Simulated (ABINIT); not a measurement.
TaO2:

```
Ta O
1.0
     5.00715    0.00000    0.00000
     0.00000    5.00715    0.00000
     0.00000    0.00000    2.87610
Ta O
2 4
Direct
  0.50000 0.50000 0.00000
  0.00000 0.00000 0.50000
  0.78528 0.78528 0.00000
  0.21472 0.21472 0.00000
  0.28528 0.71472 0.50000
  0.71472 0.28528 0.50000
```

The cell comes from a database or a generator and needn't be the stable form of this composition.

- Program: ABINIT 10.8.3 (patched build)
- Task: single point
- Functional: PBE
- Potentials or basis: JTH PAW PBE v2.0
- Cutoff: 626 eV
- k mesh: 6 × 6 × 9
- Occupations: fermi-dirac, width 0.05 eV
- Spin: no spin polarisation

On this cell: pressure -1.7 GPa; largest force 0.274 eV/Å; band gap on the k mesh none (metal or under the smearing width).

The same run follows on a disturbed copy (atoms moved at random, drawn with an rms of 0.05 Å):

```xyz
6
Lattice="5.0071 0.0000 0.0000 0.0000 5.0071 0.0000 0.0000 0.0000 2.8761" Properties=species:S:1:pos:R:3 pbc="T T T"
Ta    2.4593    2.5022   -0.0015
Ta    0.0376    0.0250    1.4461
O     3.9335    3.9021   -0.0195
O     1.1010    1.1115   -0.0408
O     1.4004    3.6048    1.4604
O     3.5663    1.3993    1.4027
```

Problem. What does the disturbed cell give?

Solution. The energy (extrapolated to zero smearing) moves by +26.1 meV/atom; pressure -1.2 GPa; largest force 1.793 eV/Å; band gap on the k mesh none (metal or under the smearing width).

Forces in eV/Å, atoms in the order of the input:
```
Ta   1.705  0.547  0.093
Ta  -1.659 -0.577 -0.258
O    0.494  0.641  0.027
O   -0.733 -0.654  0.258
O    0.564 -0.458 -0.332
O   -0.371  0.502  0.213
```

Stress tensor (GPa, compression positive):
```
-0.81  0.58  1.41
 0.58 -0.73 -0.30
 1.41 -0.30 -2.13
```

Caveats: the atomic spheres overlap.

Timing: of two timed runs behind this (PBE single point; inputs of 6 atoms), the shorter needed 7.8 min of wall time and the longer 23 min, on one thread of Arm Neoverse N1. Launch command: `abinit run.abi > log 2>&1`. The hosts were shared with other jobs, which can slow a run.
